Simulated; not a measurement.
## Bands of Mn₃Rh

```yaml
crystal:
  lattice:
    - [3.81330, 0.00000, 0.00000]
    - [0.00000, 3.81330, 0.00000]
    - [0.00000, 0.00000, 3.81330]
  atoms:
    - { symbol: Mn, position: [0.00000, 0.50000, 0.50000] }
    - { symbol: Mn, position: [0.50000, 0.00000, 0.50000] }
    - { symbol: Mn, position: [0.50000, 0.50000, 0.00000] }
    - { symbol: Rh, position: [0.00000, 0.00000, 0.00000] }
```

Atoms are numbered in the order listed.

The geometry is COD entry 1523211, unchecked; take it as a test cell.

Runs of this kind can end on a higher state of the open shell or of the magnetic order, so this needn't be the ground state of the method.

All numbers below come from DFT, PBE, all-electron LAPW, scalar-relativistic.

Settings: a Γ-centred 9×9×9 k mesh, Fermi–Dirac smearing of 0.05 eV, basis error target 1 meV/atom, spin-polarised from start moments Mn1 4, Mn2 4, Mn3 4 μB, ending with a cell moment of 8.62 μB.

Points in fractions of the reciprocal vectors of this cell: Γ (0, 0, 0), X (0, 0.5, 0), M (0.5, 0.5, 0), R (0.5, 0.5, 0.5). The path joins them by straight lines in the order Γ–X–M–Γ–R–X–R–M; legs that retrace an earlier one aren't tabulated. Energies are in eV from the Fermi level.

**Question.** Is there a gap?

**Answer.** none: bands cross the Fermi level, a metal.

**Question.** List the levels between -8 and 6 eV at the symmetry points.

**Answer.** 
Γ spin-up: -7.80, -5.12 (×2), -4.33, -4.24 (×3), -2.06 (×3), -0.98 (×2), -0.40, 0.09 (×2), 0.19 (×3), 0.68 (×3), 2.38 (×3)
Γ spin-down: -7.38, -4.17 (×2), -3.35 (×3), -2.61, -0.08 (×3), 1.49 (×2), 2.31 (×3), 2.61 (×2), 2.82 (×3), 2.97 (×3), 3.09
X spin-up: -5.46, -5.28, -4.26, -3.52, -3.50, -3.14 (×2), -2.96, -2.53 (×2), -1.70, -1.66, -1.22, -1.08 (×2), -1.00 (×2), -0.94, -0.58, -0.50, 0.19, 0.68
X spin-down: -5.06, -4.60, -3.51, -2.91, -2.73 (×2), -1.50, -1.25, -0.73, -0.70 (×2), 0.88 (×2), 1.06, 1.37 (×2), 1.44, 1.86, 1.91, 2.30, 2.50, 2.97
M spin-up: -4.37, -3.69, -3.61 (×2), -3.15 (×2), -2.95, -2.67, -2.58 (×2), -2.57, -2.42, -1.64, -1.59, -1.43 (×2), -0.83, -0.78 (×2), -0.75, 1.43 (×2), 2.06, 2.15
M spin-down: -4.08, -3.40, -2.69 (×2), -2.58 (×2), -2.09, -1.43, -1.01, -0.69, -0.60, -0.06 (×2), 1.20 (×2), 1.41 (×2), 1.49, 1.56, 1.81, 3.46, 3.61, 3.93 (×2)
R spin-up: -4.94 (×3), -4.20, -2.42 (×2), -2.23 (×3), -2.19 (×3), -0.28, -0.15 (×3), 0.09 (×3), 0.20 (×3), 0.30 (×2)
R spin-down: -4.21 (×3), -3.06, -1.85 (×2), -0.26 (×3), 0.10, 0.45 (×3), 0.61 (×3), 2.18 (×2), 2.46 (×3), 2.90 (×3)

The run behind this (4 atoms in its input) needed 1.9 min (wall time) on one thread (processor not recorded). The program was a development build.
